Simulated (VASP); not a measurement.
Runs of VASP 6.6.1 on BeB2. It takes space group P6/mmm (No. 191, hexagonal). The conventional cell has a = 2.922 Å, b = 2.922 Å, c = 2.855 Å, α = 90.00°, β = 90.00°, γ = 120.00°. Around Be (site symmetry 6/mmm) lie 12 B at 2.21 Å. B (site symmetry -6m2) is surrounded by 3 B at 1.69 Å. The cell comes from a database or a generator and needn't be the stable form of this composition.

```tsv
task	level	potentials or basis	cell	cutoff (eV)	gap on the mesh (eV)	pressure (GPa)	relaxed volume (Å³/atom)
single point	PBEsol	VASP PAW PBE potentials, release 64 (Be, B)	P6/mmm, 7.03 Å³/atom	520	none	0.4	-
relaxation of cell and atoms	PBEsol	VASP PAW PBE potentials, release 64 (Be, B)	relaxed	600	none	0.0	7.05
relaxation of cell and atoms	LDA	VASP PAW LDA potentials, release 64 (Be, B)	relaxed	600	none	0.0	(a)
single point	LDA	VASP PAW LDA potentials, release 64 (Be, B)	P6/mmm, 6.85 Å³/atom	520	none	0.4	-
```

Alike in all rows: no spin polarisation; k mesh 5 × 5 × 5; smearing methfessel-paxton 0.02 eV; the mesh is coarse, so values aren't converged.

Problem. Estimate the missing entries.

Solution. (a) 6.86.

Caveats: all runs use coarse meshes; the PAW data sets were made with another functional, which shifts forces and pressure a little (some runs).

A gap of «none» marks a metal or a gap under the smearing width.

Wall-clock times with 3 atoms in the input: LDA single point, 2.7 s; PBEsol single point, 3.7 s; LDA cell relaxation, 4.9 s; PBEsol cell relaxation, 7.9 s. They ran on one MPI rank of Intel Xeon 6975P-C (Granite Rapids). Launch command: `mpirun -np 1 vasp_std > vasp.out`. Each time covers all that its run computed. The hosts were shared with other jobs, which can slow a run.
